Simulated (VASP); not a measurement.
**LiTaO3: phonons with LDA**

LiTaO3:

```
Li Ta O
1.0
     2.53803    1.46533    4.55791
    -2.53803    1.46533    4.55791
     0.00000   -2.93067    4.55791
Li Ta O
2 2 6
Direct
  0.28347 0.28347 0.28347
  0.78347 0.78347 0.78347
  0.99905 0.99905 0.99905
  0.49905 0.49905 0.49905
  0.11248 0.37172 0.72438
  0.72438 0.11248 0.37172
  0.37172 0.72438 0.11248
  0.22438 0.87172 0.61248
  0.87172 0.61248 0.22438
  0.61248 0.22438 0.87172
```

* Program: VASP 6.6.1
* Task: phonons
* Functional: LDA
* Potentials or basis: VASP PAW LDA potentials, release 64 (Li_sv, Ta_pv, O)
* Cutoff: 600 eV
* k mesh: 6 × 6 × 6
* Occupations: gaussian, width 0.03 eV
* Spin: no spin polarisation
* By perturbation theory: no
* Further INCAR settings: ALGO = Normal; EDIFF = 1e-08; IBRION = 6; POTIM = 0.015; NSW = 1

| Quantity | Value |
| --- | --- |
| Highest phonon frequency at Γ, LO-TO splitting left out | 921 cm⁻¹ |

Phonon frequencies in cm⁻¹ (negative: imaginary):
```tsv
q point	frequencies
(0.000, 0.000, 0.000)	0 0 0 144 144 177 189 189 208 250 250 269 287 327 327 386 391 391 401 403 403 449 460 460 593 596 596 684 684 921
```

Run time: 11 min on 4 MPI ranks on Intel(R) Xeon(R) 6975P-C (Granite Rapids), on a shared host, peak memory 0.85 GiB a rank.

 The run has no spin-orbit coupling, so splittings on Ta are missing.
